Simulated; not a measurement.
# Yb under changes of volume

One of the cells (41.626 Å³/atom); the others are scaled copies at fixed shape and fractional positions:

```xyz
2
Lattice="3.8799 0.0000 0.0000 -1.9400 3.3601 0.0000 0.0000 0.0000 6.3859" Properties=species:S:1:pos:R:3 pbc="T T T"
Yb    1.9400    1.1200    4.7894
Yb    0.0000    2.2401    1.5965
```

This isn't the form of Yb at room conditions, which is fcc.

```yaml
Program: an electronic-structure code
Functional: r2SCAN
Potentials_or_basis: all-electron LAPW, scalar-relativistic
Cutoff: 171 eV (chosen from the basis error)
Basis_error_allowed: 0.001 eV/atom
k_mesh: 8 × 8 × 4
Occupations: fermi-dirac, width 0.05 eV
Spin: collinear spin, ferromagnetic start
Starting_moments: "[1.0, 1.0] μB"
```

| volume (Å³/atom) | energy over the lowest point (meV/atom) | pressure (GPa) |
| --- | --- | --- |
| 39.128 | 0.00 | -1.7 |
| 39.961 | ? | ? |
| 40.793 | 20.39 | -2.2 |
| 41.626 | 32.48 | -2.4 |
| 42.458 | 45.70 | -2.6 |
| 43.291 | 59.94 | -2.8 |
| 44.123 | 75.08 | -3.0 |

**Question.** What does the run at 39.961 Å³/atom give?

**Answer.** Energy over the lowest point 9.52 meV/atom; pressure -2.0 GPa.

Worked out: A Birch-Murnaghan fit of order 3 (a polynomial in V^(-2/3)) to the other rows has no minimum within the range. It gives 9.52 meV/atom at 39.961 Å³/atom, against the run's 9.52, and -dE/dV = -2.0 GPa, against -2.0.

Energies are extrapolated to zero smearing.

Caveats: an open f shell can end in a state above the lowest; the starting moments weren't kept.

The runs don't all hold the same shells in valence.

Cost: 7 timed runs behind this (r2SCAN single point; inputs of 2 atoms) took 67 s to 5.1 min of wall time each (median 98 s), on 2 threads of Arm Neoverse V2. Launch command: `dft run input.yaml --threads 2 --pin off --max-ram 6144MiB --backend cpu --events-out ev --progress --plain --runs-dir out`. The hosts were shared, so the times are rough. The program was a development build.
